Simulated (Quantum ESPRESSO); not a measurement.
# Ta2C (P-3m1) in Quantum ESPRESSO: a series of runs, part 4 of 5

Quantum ESPRESSO 7.5. The steps go on from the part before.

### Step 5. Phonons, LDA, target pressure 8 GPa, at which the enthalpy is minimised

The input, pw.in:

```
&CONTROL
  calculation = 'scf'
  prefix = 'pwscf'
  outdir = './tmp'
  pseudo_dir = './pseudo'
  tprnfor = .true.
  tstress = .true.
  disk_io = 'low'
/
&SYSTEM
  ibrav = 0
  celldm(1) = 8
  nat = 3
  ntyp = 2
  ecutwfc = 56
  ecutrho = 448
  nbnd = 22
  occupations = 'smearing'
  smearing = 'mv'
  degauss = 0.01469973
/
&ELECTRONS
  conv_thr = 6d-10
  electron_maxstep = 120
  mixing_beta = 0.5
/
ATOMIC_SPECIES
Ta   180.9479 ta_lda_v1.uspp.F.UPF
C     12.0110 c_lda_v1.2.uspp.F.UPF
CELL_PARAMETERS alat
  0.7336625463094   0.0000000000000   0.0000000000000
 -0.3668312731547   0.6353704029058   0.0000000000000
  0.0000000000000   0.0000000000000   1.1684176628561
ATOMIC_POSITIONS crystal
Ta     0.6666666667    0.3333333333    0.7479900000
Ta     0.3333333333    0.6666666667    0.2520100000
C      0.0000000000    0.0000000000    0.0000000000
K_POINTS automatic
8 8 5 0 0 0
```

The input, relax.in:

```
&CONTROL
  calculation = 'vc-relax'
  prefix = 'pwscf'
  outdir = './tmp'
  pseudo_dir = './pseudo'
  tprnfor = .true.
  tstress = .true.
  disk_io = 'low'
  nstep = 40
  forc_conv_thr = 0.0001
  etot_conv_thr = 1d-06
/
&SYSTEM
  ibrav = 0
  celldm(1) = 8
  nat = 3
  ntyp = 2
  ecutwfc = 56
  ecutrho = 448
  nbnd = 22
  occupations = 'smearing'
  smearing = 'mv'
  degauss = 0.01469973
/
&ELECTRONS
  conv_thr = 6d-10
  electron_maxstep = 120
  mixing_beta = 0.5
/
&IONS
  ion_dynamics = 'bfgs'
/
&CELL
  cell_dynamics = 'bfgs'
  press = 80
  press_conv_thr = 0.2
/
ATOMIC_SPECIES
Ta   180.9479 ta_lda_v1.uspp.F.UPF
C     12.0110 c_lda_v1.2.uspp.F.UPF
CELL_PARAMETERS alat
  0.7336625463075  -0.0000000000000   0.0000000000000
 -0.3668312731537   0.6353704029075   0.0000000000000
  0.0000000000000   0.0000000000000   1.1684176628561
ATOMIC_POSITIONS crystal
Ta     0.6666666667    0.3333333333    0.7479900000
Ta     0.3333333333    0.6666666667    0.2520100000
C      0.0000000000    0.0000000000    0.0000000000
K_POINTS automatic
8 8 5 0 0 0
```

The input, scf2.in:

```
&CONTROL
  calculation = 'scf'
  prefix = 'pwscf'
  outdir = './tmp'
  pseudo_dir = './pseudo'
  tprnfor = .true.
  tstress = .true.
  disk_io = 'low'
/
&SYSTEM
  ibrav = 0
  celldm(1) = 8
  nat = 3
  ntyp = 2
  ecutwfc = 56
  ecutrho = 448
  nbnd = 22
  occupations = 'smearing'
  smearing = 'mv'
  degauss = 0.01469973
/
&ELECTRONS
  conv_thr = 1d-13
  electron_maxstep = 120
  mixing_beta = 0.5
  startingpot = 'file'
  startingwfc = 'file'
/
ATOMIC_SPECIES
Ta   180.9479 ta_lda_v1.uspp.F.UPF
C     12.0110 c_lda_v1.2.uspp.F.UPF
CELL_PARAMETERS alat
  0.7203842510033   0.0000000000000   0.0000000000000
 -0.3601921255016   0.6238710618551   0.0000000000000
  0.0000000000000   0.0000000000000   1.1446465089717
ATOMIC_POSITIONS crystal
Ta     0.6666666667    0.3333333333    0.7446201293
Ta     0.3333333333    0.6666666667    0.2553798707
C      0.0000000000    0.0000000000    0.0000000000
K_POINTS automatic
8 8 5 0 0 0
```

The input, ph.in:

```
phonons of Ta2C
&INPUTPH
  prefix = 'pwscf'
  outdir = './tmp'
  tr2_ph = 1d-18
  fildyn = 'dyn'
  niter_ph = 90
  alpha_mix(1) = 0.4
/
0.0000000000 0.0000000000 0.0000000000
```

The input, dynmat.in:

```
&INPUT
  fildyn = 'dyn'
  asr = 'crystal'
  filout = 'dynmat.disp'
  fileig = 'dynmat.eig'
/
```

Potentials or basis: GBRV 1.5 LDA.

Run with:

```console
$ OMP_NUM_THREADS=1 mpirun -n 4 pw.x -nk 4 -in pw.in > pw.out
$ OMP_NUM_THREADS=1 mpirun -n 4 pw.x -nk 4 -in relax.in > relax.out
$ OMP_NUM_THREADS=1 mpirun -n 4 pw.x -nk 4 -in scf2.in > scf2.out
$ OMP_NUM_THREADS=1 mpirun -n 4 ph.x -nk 4 -in ph.in > ph.out
$ OMP_NUM_THREADS=1 mpirun -n 1 dynmat.x -in dynmat.in > dynmat.out
```

pw.out:

```text
This program is part of the open-source Quantum ESPRESSO suite
     for quantum simulation of materials; please cite
[... 6 lines left out ...]
     using ibrav=0 with symmetry is DISCOURAGED, use correct ibrav instead

     K-points division:     npool     =       4
     Subspace diagonalization in iterative solution of the eigenvalue problem:
     a serial algorithm will be used

     G-vector sticks info
     --------------------
     sticks:   dense  smooth     PW     G-vecs:    dense   smooth      PW
     Sum        1069     517    163                44655    15729    2623

     Using Slab Decomposition

     bravais-lattice index     =            0
     lattice parameter (alat)  =       8.0000  a.u.
     unit-cell volume          =     278.8633 (a.u.)^3
     number of atoms/cell      =            3
     number of atomic types    =            2
     number of electrons       =        30.00
     number of Kohn-Sham states=           22
     kinetic-energy cutoff     =      56.0000  Ry
     charge density cutoff     =     448.0000  Ry
     scf convergence threshold =      6.0E-10
     mixing beta               =       0.5000
     number of iterations used =            8  plain     mixing
     Exchange-correlation= SLA  PZ   NOGX NOGC
                           (   1   1   0   0   0   0   0)
[... 94 lines left out ...]
        k(   39) = (  -0.1703781   0.6885747  -0.1711717), wk =   0.0750000
        k(   40) = (  -0.1703781   0.6885747  -0.3423433), wk =   0.0750000

     Dense  grid:    44655 G-vectors     FFT dimensions: (  40,  40,  64)

     Smooth grid:    15729 G-vectors     FFT dimensions: (  27,  27,  45)

     Initial potential from superposition of free atoms

     starting charge      29.9982, renormalised to      30.0000

     negative rho (up, down):  1.861E-01 0.000E+00
     Starting wfcs are   30 randomized atomic wfcs

     Self-consistent Calculation

     iteration #  1     ecut=    56.00 Ry     beta= 0.50
     Davidson diagonalization with overlap
     ethr =  1.00E-02,  avg # of iterations =  2.0

     negative rho (up, down):  1.916E-01 0.000E+00
[... 67 lines left out ...]
     iteration #  9     ecut=    56.00 Ry     beta= 0.50
     Davidson diagonalization with overlap
     ethr =  2.48E-11,  avg # of iterations =  2.9

     negative rho (up, down):  1.985E-01 0.000E+00

     End of self-consistent calculation

          k = 0.0000 0.0000 0.0000 (  1949 PWs)   bands (ev):

   -49.6936 -49.6264 -16.6517 -15.9743 -15.9743 -15.8630 -15.8630 -15.7777
     5.2993  11.3240  14.5417  14.5417  15.2210  18.1014  18.6160  18.6160
    19.2411  19.2411  20.4752  20.4752  21.0073  25.6390
[... 231 lines left out ...]
   -49.6273 -49.6203 -16.5813 -16.5489 -16.1791 -16.1094 -16.0092 -15.9381
     7.0491  11.6293  13.6602  13.8675  15.8831  16.8350  17.4868  18.8794
    20.9087  21.4288  22.5353  23.2028  24.0793  25.4638

     the Fermi energy is    18.0751 ev

!    total energy              =    -295.51262907 Ry
     estimated scf accuracy    <          6.6E-11 Ry
     smearing contrib. (-TS)   =       0.00019701 Ry
     internal energy E=F+TS    =    -295.51282608 Ry

     The total energy is F=E-TS. E is the sum of the following terms:
     one-electron contribution =     -29.79006342 Ry
     hartree contribution      =      30.61337064 Ry
     xc contribution           =     -87.74098764 Ry
     ewald contribution        =    -208.59514566 Ry

     convergence has been achieved in   9 iterations

     negative rho (up, down):  1.985E-01 0.000E+00

     Forces acting on atoms (cartesian axes, Ry/au):

     atom    1 type  1   force =    -0.00000000    0.00000000    0.00220978
     atom    2 type  1   force =     0.00000000    0.00000000   -0.00220978
     atom    3 type  2   force =     0.00000000    0.00000000    0.00000000

     Total force =     0.003125     Total SCF correction =     0.000014

     Computing stress (Cartesian axis) and pressure

     negative rho (up, down):  1.985E-01 0.000E+00
          total   stress  (Ry/bohr**3)                   (kbar)     P=      -79.72
  -0.00051726   0.00000000   0.00000000          -76.09        0.00        0.00
   0.00000000  -0.00051726   0.00000000            0.00      -76.09        0.00
  -0.00000000  -0.00000000  -0.00059122           -0.00       -0.00      -86.97

=------------------------------------------------------------------------------=
   JOB DONE.
=------------------------------------------------------------------------------=
```

relax.out:

```text
This program is part of the open-source Quantum ESPRESSO suite
     for quantum simulation of materials; please cite
[... 6 lines left out ...]
     using ibrav=0 with symmetry is DISCOURAGED, use correct ibrav instead

     K-points division:     npool     =       4
[... 2855 lines left out ...]
   0.00054330  -0.00000000   0.00000000           79.92       -0.00        0.00
  -0.00000000   0.00054330   0.00000000           -0.00       79.92        0.00
   0.00000000   0.00000000   0.00054281            0.00        0.00       79.85

=------------------------------------------------------------------------------=
   JOB DONE.
=------------------------------------------------------------------------------=
```

scf2.out:

```text
This program is part of the open-source Quantum ESPRESSO suite
     for quantum simulation of materials; please cite
[... 6 lines left out ...]
     using ibrav=0 with symmetry is DISCOURAGED, use correct ibrav instead

     K-points division:     npool     =       4
[... 434 lines left out ...]
   0.00054330  -0.00000000   0.00000000           79.92       -0.00        0.00
  -0.00000000   0.00054330   0.00000000           -0.00       79.92        0.00
  -0.00000000  -0.00000000   0.00054281           -0.00       -0.00       79.85

=------------------------------------------------------------------------------=
   JOB DONE.
=------------------------------------------------------------------------------=
```

It took 5 min on 4 MPI ranks of Intel Xeon 6975P-C (Granite Rapids), shared host; peak memory 0.6 GiB.

Results:

| Quantity | Value |
| --- | --- |
| Free energy | -4020.6579 eV |
| Relaxed volume | 13.01 Å³/atom |
| Relaxed cell | a = 3.050 Å, b = 3.050 Å, c = 4.846 Å, α = 90.00°, β = 90.00°, γ = 120.00° |
| Space group after relaxing (to 0.05 Å) | P-3m1 (No. 164) |
| Pressure after relaxing | 8.0 GPa |
| Band gap on the k mesh | none (metal or under the smearing width) |
| Highest phonon frequency at Γ | 691 cm⁻¹ |

The path:
| step | energy change (eV) | largest force (eV/Å) | pressure (GPa) | volume (Å³) |
| --- | --- | --- | --- | --- |
| 1 | 0.0000 | 0.0568 | -7.97 | 41.32 |
| 2 | 0.0909 | 0.8583 | 18.52 | 38.05 |
| 3 | -0.0101 | 0.1857 | 7.25 | 39.18 |
| 4 | -0.0064 | 0.0777 | 7.79 | 39.08 |
| 5 | -0.0040 | 0.0008 | 8.02 | 39.03 |
| 6 | -0.0041 | 0.0001 | 7.99 | 39.03 |

Final structure:
```
Ta C
1.0
     3.04969    0.00000    0.00000
    -1.52484    2.64111    0.00000
     0.00000    0.00000    4.84577
Ta C
2 1
Direct
  0.66667 0.33333 0.74462
  0.33333 0.66667 0.25538
  0.00000 0.00000 0.00000
```

Phonon frequencies in cm⁻¹ (negative: imaginary):
| q point | frequencies |
| --- | --- |
| (0.000, 0.000, 0.000) | -5 -5 -5 124 124 217 684 691 691 |

Optical modes at Γ, degenerate ones joined:
| cm⁻¹ | components | symmetry | active in |
| --- | --- | --- | --- |
| 124 | 2 | Eg | Raman |
| 217 | 1 | A1g | Raman |
| 684 | 1 | A2u | IR |
| 691 | 2 | Eu | IR |

Caveat: the mesh is thin for the phonons of a metal; the cell is more than 3 GPa from zero pressure, which shifts response properties. Spin-orbit coupling is left out, which matters for the levels of Ta.

[end of part 4 of 5]
